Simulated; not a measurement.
Wanted: the native input for a run.

| Quantity | Value |
| --- | --- |
| Task | atomic charges |
| Functional | LDA |
| Potentials or basis | all-electron LAPW, relativistic spinors |
| Cutoff | 252 eV (chosen from the basis error) |
| Basis error allowed | 0.001 eV/atom |
| k mesh | 8 × 8 × 8 |
| Occupations | fermi-dirac, width 0.01 eV |
| Spin | spin-orbit coupling, no magnetisation |

The system is ZrB.

```
Zr B
1.0
    -0.02760    2.32067    2.30707
     2.30984   -0.03964    2.31911
     2.29141    2.31428   -0.02121
Zr B
1 1
Direct
  0.00000 0.00000 0.00000
  0.50000 0.50000 0.50000
```

The cell isn't the ideal one: cell strained at random at fixed volume.

The input as run:

input.yaml

```yaml
crystal:
  lattice:
    - [-0.027603, 2.320673, 2.30707]
    - [2.309839, -0.039641, 2.319108]
    - [2.291405, 2.314277, -0.021208]
  atoms:
    - { symbol: Zr, position_ang: [0.0, 0.0, 0.0] }
    - { symbol: B, position_ang: [2.2868205, 2.2976545, 2.302485] }
kpoints:
  mp_grid: { grid: [8, 8, 8] }
scf:
  occupations: { method: fermi_dirac, width: 0.01 }
hamiltonian:
  xc: lda
  pseudopotentials: { kind: all_electron, lapw: { basis_error: 0.001 } }
magnetization:
  noncollinear: true
  spin_orbit: true
output:
  forces: true
  stress: true
  eigenvalues: true
  populations: true
```

Potentials or basis: all-electron LAPW, relativistic spinors.

The run is started by

```bash
$ dft run input.yaml --threads 1 --pin off --max-ram 2560MiB --backend cpu --events-out ev --progress --plain --runs-dir out
```

Results of the run:

* Pressure: 25.5 GPa
* Band gap on the k mesh: none (metal or under the smearing width)
* Loewdin charges: Zr +0.58; B -0.55 e

Caveat: the k mesh is thin for a metal, which can move the energy by tens of meV per atom.

Run time: 110 s on 1 thread of AMD EPYC 9R45 96-Core Processor (Zen 5) (shared host), peak memory 1 GiB.
